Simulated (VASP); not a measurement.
# ZrS (Fm-3m) in VASP: further runs

The runs below take ZrS through single point, relaxation of cell and atoms, with PBE.

All numbers are computed with VASP 6.6.1; they aren't measurements. Logs are shortened: lines on timing, memory, paths and dates and some standing lists are left out, and cuts for length are marked.

**1. The cell of the first run**

Symmetry: Fm-3m, No. 225, cubic system. Conventional cell: a = 5.227 Å, b = 5.227 Å, c = 5.227 Å, α = 90.00°, β = 90.00°, γ = 90.00°. Zr (site symmetry m-3m) is surrounded by 6 S at 2.61 Å. S (site symmetry m-3m) is surrounded by 6 Zr at 2.61 Å.

**2. Single point, PBE**

INCAR reads:

```
SYSTEM = ZrS
ALGO = Normal
EDIFF = 1E-7
ENCUT = 520
GGA = PE
ISIF = 2
ISMEAR = -1
LASPH = .True.
LCHARG = .True.
LELF = .True.
LREAL = .False.
LVHAR = .True.
LWAVE = .False.
NBANDS = 16
NELM = 100
PREC = Accurate
SIGMA = 0.02
```

KPOINTS reads:

```
k-points
0
Gamma
  8 8 8
  0 0 0
```

POSCAR reads:

```
ZrS
1.0
    0.0000000000      2.6135019151      2.6135019151
    2.6135019151      0.0000000000      2.6135019151
    2.6135019151      2.6135019151      0.0000000000
Zr S
1 1
Direct
    0.0000000000      0.0000000000      0.0000000000
    0.5000000000      0.5000000000      0.5000000000
```

Potentials or basis: VASP PAW PBE potentials, release 64 (Zr_sv, S).

Started as:

```bash
$ cat potpaw_PBE.64/Zr_sv/POTCAR potpaw_PBE.64/S/POTCAR > POTCAR
$ mpirun -np 1 vasp_std > vasp.out
```

OUTCAR:

```text
SYSTEM = ZrS
   EDIFF = 1E-7
   ENCUT = 520
   GGA = PE
   ISIF = 2
   ISMEAR = -1
   LASPH = .True.
   LREAL = .False.
   NELM = 100
   PREC = Accurate

 ion  position               nearest neighbor table
   1  0.000  0.000  0.000-   2 2.61   2 2.61   2 2.61   2 2.61   2 2.61   2 2.61
   2  0.500  0.500  0.500-   1 2.61   1 2.61   1 2.61   1 2.61   1 2.61   1 2.61

  LATTYP: Found a face centered cubic cell.
 ALAT       =     5.2270038302

  Lattice vectors:

 A1 = (   0.0000000000,   2.6135019151,   2.6135019151)
 A2 = (   2.6135019151,   0.0000000000,   2.6135019151)
 A3 = (   2.6135019151,   2.6135019151,   0.0000000000)

Analysis of symmetry for initial positions (statically):
=====================================================================
 Subroutine PRICEL returns:
 Original cell was already a primitive cell.

 Routine SETGRP: Setting up the symmetry group for a
 face centered cubic supercell.

 Subroutine GETGRP returns: Found 48 space group operations
 (whereof 48 operations were pure point group operations)
 out of a pool of 48 trial point group operations.

The static configuration has the point symmetry O_h .

Analysis of symmetry for dynamics (positions and initial velocities):
=====================================================================
 Subroutine PRICEL returns:
 Original cell was already a primitive cell.

 Routine SETGRP: Setting up the symmetry group for a
 face centered cubic supercell.

 Subroutine GETGRP returns: Found 48 space group operations
 (whereof 48 operations were pure point group operations)
 out of a pool of 48 trial point group operations.

The dynamic configuration has the point symmetry O_h .

 Subroutine INISYM returns: Found 48 space group operations
 (whereof 48 operations are pure point group operations),
 and found     1 'primitive' translations

----------------------------------------------------------------------------------------

                                     Primitive cell

  volume of cell :      35.7025

  direct lattice vectors                    reciprocal lattice vectors
     0.000000000  2.613501915  2.613501915    -0.191314189  0.191314189  0.191314189
     2.613501915  0.000000000  2.613501915     0.191314189 -0.191314189  0.191314189
     2.613501915  2.613501915  0.000000000     0.191314189  0.191314189 -0.191314189

  length of vectors
     3.696049854  3.696049854  3.696049854     0.331365896  0.331365896  0.331365896

  position of ions in fractional coordinates (direct lattice)
     0.000000000  0.000000000  0.000000000
     0.500000000  0.500000000  0.500000000

  ion indices of the primitive-cell ions
   primitive index   ion index
                 1           1
                 2           2

----------------------------------------------------------------------------------------

 KPOINTS: k-points

Automatic generation of k-mesh.
 Grid dimensions read from file:
 generate k-points for:    8    8    8

 Generating k-lattice:

  Cartesian coordinates                     Fractional coordinates (reciprocal lattice)
    -0.023914274  0.023914274  0.023914274     0.125000000  0.000000000  0.000000000
     0.023914274 -0.023914274  0.023914274     0.000000000  0.125000000  0.000000000
     0.023914274  0.023914274 -0.023914274     0.000000000  0.000000000  0.125000000

  Length of vectors
     0.041420737  0.041420737  0.041420737

  Shift w.r.t. Gamma in fractional coordinates (k-lattice)
     0.000000000  0.000000000  0.000000000

 Subroutine IBZKPT returns following result:
 ===========================================

 Found     29 irreducible k-points:

 Following reciprocal coordinates:
            Coordinates               Weight
  0.000000  0.000000  0.000000      1.000000
  0.125000  0.000000  0.000000      8.000000
  0.250000  0.000000  0.000000      8.000000
  0.375000  0.000000  0.000000      8.000000
  0.500000  0.000000  0.000000      4.000000
  0.125000  0.125000  0.000000      6.000000
[... 16 lines left out ...]
  0.500000  0.250000  0.125000     48.000000
 -0.375000  0.250000  0.125000     24.000000
 [... further k-points ...]
   k-points           NKPTS =     29   k-points in BZ     NKDIM =     29   number of bands    NBANDS=     16
   number of dos      NEDOS =    301   number of ions     NIONS =      2
   total plane-waves  NPLWV =  21952
   dimension x,y,z NGX =    28 NGY =   28 NGZ =   28
   dimension x,y,z NGXF=    56 NGYF=   56 NGZF=   56
   ions per type =               1   1
   NGX,Y,Z   is equivalent  to a cutoff of  12.59, 12.59, 12.59 a.u.
   NGXF,Y,Z  is equivalent  to a cutoff of  25.19, 25.19, 25.19 a.u.
 SYSTEM =  ZrS
   PREC   = accura    normal or accurate (medium, high low for compatibility)
   ISTART =      0    job   : 0-new  1-cont  2-samecut
   ICHARG =      2    charge: 1-file 2-atom 10-const
   ISPIN  =      1    spin polarized calculation?
   LNONCOLLINEAR =      F non collinear calculations
   LSORBIT =      F    spin-orbit coupling
   LASPH  =      T    aspherical Exc in radial PAW
   ENCUT  =  520.0 eV  38.22 Ry    6.18 a.u.   6.87  6.87  6.87*2*pi/ulx,y,z
   NELM   =    100;   NELMIN=  2; NELMDL= -5     # of ELM steps
   EDIFF  = 0.1E-06   stopping-criterion for ELM
   LREAL  =      F    real-space projection
   EDIFFG = 0.1E-05   stopping-criterion for IOM
   NSW    =      0    number of steps for IOM
   IBRION =     -1    ionic relax: 0-MD 1-quasi-New 2-CG
   NFREE  =      0    steps in history (QN), initial steepest desc. (CG)
   ISIF   =      2    stress and relaxation
   ISYM   =      2    0-nonsym 1-usesym 2-fastsym
   POTIM  = 0.5000    time-step for ionic-motion
   TEBEG  =    0.0;   TEEND  =   0.0 temperature during run
   PSTRESS=    0.0 pullay stress
   NELECT =      18.0000    total number of electrons
   NUPDOWN=      -1.0000    fix difference up-down
   EMIN   =  10.00;   EMAX   =-10.00  energy-range for DOS
   EFERMI =   0.00;   METHOD = LEGACY
   ISMEAR =    -1;   SIGMA  =   0.02  broadening in eV -4-tet -1-fermi 0-gaus
   EFERMI_NEDOS =   21; number of points for ismear=-14 and -15
   IALGO  =     38    algorithm
   IMIX   =      4    mixing-type and parameters
     AMIX     =   0.40;   BMIX     =  1.00
     AMIX_MAG =   1.60;   BMIX_MAG =  1.00
  volume/ion in A,a.u.               =      17.85       120.47
  Fermi-wavevector in a.u.,A,eV,Ry     =   1.302965  2.462247 23.098863  1.697719
  Thomas-Fermi vector in A             =   2.433999
   LORBIT       =      0    0 simple, 1 ext, 2 COOP (PROOUT), +10 PAW based schemes
   GGA     = PE    functional components
   LHFCALC =     F    Hartree Fock is set to
   AEXX    =    0.0000 exact exchange contribution
   IVDW    =     0    specifies the selected vdW correction
   LEPSILON=     F    determine dielectric tensor
   LRPA    =     F    only Hartree local field effects (RPA)
 non-spin polarized calculation
  energy-cutoff  :      520.00
  volume of cell :       35.70
 maximum number of plane-waves:       982
   NGX = 13   NGY = 13   NGZ = 13

 number of electron      18.0000000 magnetization

 Free energy of the ion-electron system (eV)
  ---------------------------------------------------
  ext. energy  EPLUGINS =         0.00000000
  ---------------------------------------------------
  free energy    TOTEN  =       -15.40634696 eV

  energy without entropy =      -15.40457101  energy(sigma->0) =      -15.40545898

 E-fermi :  10.9705     XC(G=0): -11.3775

 val. band max:       10.9347924256   @ k =  -0.2500   0.5000   0.2500
 cond. band min:      10.9857221981   @ k =  -0.3750   0.2500   0.0000
 fundamental gap:      0.0509297725
 Fermi energy:        10.9704520482

 k-point     1 :       0.0000    0.0000    0.0000
  band No.  band energies     occupation
      1     -39.0481      2.00000
      2     -17.0203      2.00000
      3     -17.0203      2.00000
      4     -17.0203      2.00000
      5      -5.0346      2.00000
      6       7.3261      2.00000
[... 8 lines left out ...]
     15      18.1001      0.00000
     16      23.2865      0.00000

 k-point     2 :       0.1250    0.0000    0.0000
  band No.  band energies     occupation
      1     -39.0440      2.00000
      2     -17.0759      2.00000
      3     -17.0250      2.00000
      4     -17.0250      2.00000
      5      -4.8364      2.00000
      6       6.3016      2.00000
[... 8 lines left out ...]
     15      18.7093      0.00000
     16      22.1647      0.00000

 k-point     3 :       0.2500    0.0000    0.0000
  band No.  band energies     occupation
      1     -39.0342      2.00000
      2     -17.2066      2.00000
      3     -17.0364      2.00000
      4     -17.0364      2.00000
      5      -4.3227      2.00000
      6       4.6510      2.00000
[... 8 lines left out ...]
     15      19.0110      0.00000
     16      20.4466      0.00000

 k-point     4 :       0.3750    0.0000    0.0000
  band No.  band energies     occupation
      1     -39.0244      2.00000
      2     -17.3326      2.00000
      3     -17.0477      2.00000
      4     -17.0477      2.00000
      5      -3.7336      2.00000
      6       3.3332      2.00000
[... 8 lines left out ...]
     15      18.2275      0.00000
     16      18.2275      0.00000

 k-point     5 :       0.5000    0.0000    0.0000
  band No.  band energies     occupation
      1     -39.0204      2.00000
      2     -17.3837      2.00000
      3     -17.0523      2.00000
      4     -17.0523      2.00000
      5      -3.4543      2.00000
      6       2.8120      2.00000
[... 8 lines left out ...]
     15      16.7582      0.00000
     16      16.7582      0.00000

 k-point     6 :       0.1250    0.1250    0.0000
  band No.  band energies     occupation
      1     -39.0427      2.00000
      2     -17.0724      2.00000
      3     -17.0369      2.00000
      4     -17.0369      2.00000
      5      -4.7876      2.00000
      6       5.6954      2.00000
[... 8 lines left out ...]
     15      18.9511      0.00000
     16      21.7958      0.00000

 k-point     7 :       0.2500    0.1250    0.0000
  band No.  band energies     occupation
      1     -39.0348      2.00000
      2     -17.1672      2.00000
      3     -17.0533      2.00000
      4     -17.0463      2.00000
      5      -4.4275      2.00000
      6       4.6755      2.00000
[... 8 lines left out ...]
     15      19.3579      0.00000
     16      20.3877      0.00000

 k-point     8 :       0.3750    0.1250    0.0000
  band No.  band energies     occupation
      1     -39.0251      2.00000
      2     -17.2863      2.00000
      3     -17.0646      2.00000
      4     -17.0626      2.00000
      5      -3.9258      2.00000
      6       3.7345      2.00000
[... 8 lines left out ...]
     15      18.4738      0.00000
     16      18.7790      0.00000

 k-point     9 :       0.5000    0.1250    0.0000
  band No.  band energies     occupation
      1     -39.0191      2.00000
      2     -17.3565      2.00000
      3     -17.0810      2.00000
      4     -17.0643      2.00000
      5      -3.5702      2.00000
      6       3.1255      2.00000
[... 8 lines left out ...]
     15      17.3621      0.00000
     16      18.0112      0.00000
[... 172 lines left out ...]
 k-point    19 :       0.5000    0.3750    0.0000
  band No.  band energies     occupation
      1     -39.0130      2.00000
      2     -17.2876      2.00000
      3     -17.1503      2.00000
      4     -17.1214      2.00000
      5      -4.0850      2.00000
      6       4.4690      2.00000
[... 8 lines left out ...]
     15      18.7813      0.00000
     16      21.1451      0.00000

 k-point    20 :      -0.3750    0.3750    0.0000
  band No.  band energies     occupation
      1     -39.0124      2.00000
      2     -17.2553      2.00000
      3     -17.2167      2.00000
      4     -17.1047      2.00000
      5      -3.8978      2.00000
      6       4.5345      2.00000
[... 8 lines left out ...]
     15      18.2788      0.00000
     16      19.5686      0.00000

 k-point    21 :       0.5000    0.5000    0.0000
  band No.  band energies     occupation
      1     -39.0118      2.00000
      2     -17.3036      2.00000
      3     -17.1331      2.00000
      4     -17.1331      2.00000
      5      -4.1845      2.00000
      6       4.5967      2.00000
[... 8 lines left out ...]
     15      19.3963      0.00000
     16      22.1064      0.00000

 k-point    22 :       0.3750    0.2500    0.1250
  band No.  band energies     occupation
      1     -39.0270      2.00000
      2     -17.2288      2.00000
      3     -17.0977      2.00000
      4     -17.0543      2.00000
      5      -4.1230      2.00000
      6       4.0618      2.00000
[... 8 lines left out ...]
     15      18.6260      0.00000
     16      19.1861      0.00000

 k-point    23 :       0.5000    0.2500    0.1250
  band No.  band energies     occupation
      1     -39.0192      2.00000
      2     -17.2933      2.00000
      3     -17.1287      2.00000
      4     -17.0713      2.00000
      5      -3.8048      2.00000
      6       3.6701      2.00000
[... 8 lines left out ...]
     15      17.4531      0.00000
     16      18.6083      0.00000

 k-point    24 :      -0.3750    0.2500    0.1250
  band No.  band energies     occupation
      1     -39.0160      2.00000
      2     -17.3211      2.00000
      3     -17.1364      2.00000
      4     -17.0819      2.00000
      5      -3.6682      2.00000
      6       3.5272      2.00000
[... 8 lines left out ...]
     15      18.3581      0.00000
     16      18.8264      0.00000

 [... further k-points ...]

------------------------ aborting loop because EDIFF is reached ----------------------------------------

  FORCE on cell =-STRESS in cart. coord.  units (eV):
  Direction    XX          YY          ZZ          XY          YZ          ZX
  --------------------------------------------------------------------------------------
  -------------------------------------------------------------------------------------
  Total       -0.0067415     -0.0067415     -0.0067415     -0.0000000      0.0000000      0.0000000
  in kB       -0.3025323     -0.3025323     -0.3025323     -0.0000000      0.0000000      0.0000000
  external PRESSURE =      -0.3025323 kB  Pullay stress =       0.0000000 kB

 VOLUME and BASIS-vectors are now :
 -----------------------------------------------------------------------------
  energy-cutoff  :      520.00
  volume of cell :       35.70
      direct lattice vectors                 reciprocal lattice vectors
     0.000000000  2.613501915  2.613501915    -0.191314189  0.191314189  0.191314189
     2.613501915  0.000000000  2.613501915     0.191314189 -0.191314189  0.191314189
     2.613501915  2.613501915  0.000000000     0.191314189  0.191314189 -0.191314189

 POSITION                                       TOTAL-FORCE (eV/Angst)
 -----------------------------------------------------------------------------------
      0.00000      0.00000      0.00000         0.000000     -0.000000      0.000000
      2.61350      2.61350      2.61350        -0.000000      0.000000     -0.000000
 -----------------------------------------------------------------------------------
    total drift:                                0.000000      0.000000      0.000000

  FREE ENERGIE OF THE ION-ELECTRON SYSTEM (eV)
  ---------------------------------------------------
  free  energy   TOTEN  =       -15.4063469592 eV

  energy  without entropy=      -15.4045710101  energy(sigma->0) =      -15.40545898
```

Wall time 18 s (1 thread of AMD EPYC 7R13 (Zen 3), shared host); peak memory 0.13 GiB.

What came out:

- Free energy: -15.4063 eV
- Pressure: 0.0 GPa
- Band gap on the k mesh: none (metal or under the smearing width)

Levels at points of the mesh, in eV from the Fermi level:
```tsv
k point	band 7	band 8	band 9	band 10	band 11	band 12
(0.00, 0.00, 0.00)	-3.64	-3.64	-1.43	-1.43	-1.43	-0.75
(0.50, 0.00, 0.00)	-6.11	-6.11	1.43	1.43	1.75	1.86
(0.50, 0.50, 0.00)	-4.58	-4.58	-3.55	0.46	2.35	2.35
```

**3. Relaxation of cell and atoms, PBE**

INCAR reads:

```
PREC = Accurate ; ENCUT = 600
EDIFF = 1E-6 ; ISMEAR = -1
SIGMA = 0.02 ; LREAL = F
LASPH = T ; NELM = 100
ALGO = Normal ; ISIF = 3
LWAVE = F ; LCHARG = F
GGA = PE ; IBRION = 2
NSW = 100 ; EDIFFG = -0.005
```

KPOINTS reads:

```
regular mesh
0
Gamma
  8 8 8
```

POSCAR reads:

```
ZrS
1.0
    0.0000000000      2.6250000000      2.6250000000
    2.6250000000      0.0000000000      2.6250000000
    2.6250000000      2.6250000000      0.0000000000
Zr S
1 1
Direct
    0.0000000000      0.0000000000      0.0000000000
    0.5000000000      0.5000000000      0.5000000000
```

Potentials or basis: VASP PAW PBE potentials, release 64 (Zr_sv, S).

Started as:

```bash
$ cat potpaw_PBE.64/Zr_sv/POTCAR potpaw_PBE.64/S/POTCAR > POTCAR
$ mpirun -np 1 vasp_std > vasp.out
```

Run time: 32 s. Hardware: 1 thread of AMD EPYC 7R13 (Zen 3), shared host; peak memory 0.15 GiB.

Results (log left out):

```
Free energy                            : -15.4066 eV
Relaxed volume                         : 17.85 Å³/atom
Relaxed cell                           : a = 3.696 Å, b = 3.696 Å, c = 3.696 Å, α = 60.00°, β = 60.00°, γ = 60.00°
Space group after relaxing (to 0.05 Å) : Fm-3m (No. 225)
Energy gained by relaxing              : 1.3 meV/atom
Ionic steps                            : 3
Pressure after relaxing                : 0.0 GPa
```

The path:
```csv
step,energy change (eV),largest force (eV/Å),pressure (GPa),volume (Å³)
1,0.0000,0.0000,-1.71,36.18
2,0.0008,0.0000,2.06,35.18
3,-0.0026,0.0000,0.00,35.70
```

Final structure:
```xyz
2
Lattice="0.0000 2.6136 2.6136 2.6136 0.0000 2.6136 2.6136 2.6136 0.0000" Properties=species:S:1:pos:R:3 pbc="T T T"
Zr    0.0000    0.0000    0.0000
S     2.6136    2.6136    2.6136
```

Levels at points of the mesh, in eV from the Fermi level:
```tsv
k point	band 6	band 7	band 8	band 9	band 10	band 11	band 12	band 13
(0.00, 0.00, 0.00)	-3.64	-3.64	-3.64	-1.43	-1.43	-1.43	-0.75	-0.75
(0.50, 0.00, 0.00)	-8.16	-6.11	-6.11	1.43	1.43	1.75	1.86	5.63
(0.50, 0.50, 0.00)	-6.37	-4.58	-4.58	-3.55	0.46	2.35	2.35	2.82
```

Caveat: the bands computed are all filled at some k points, so no gap is given.
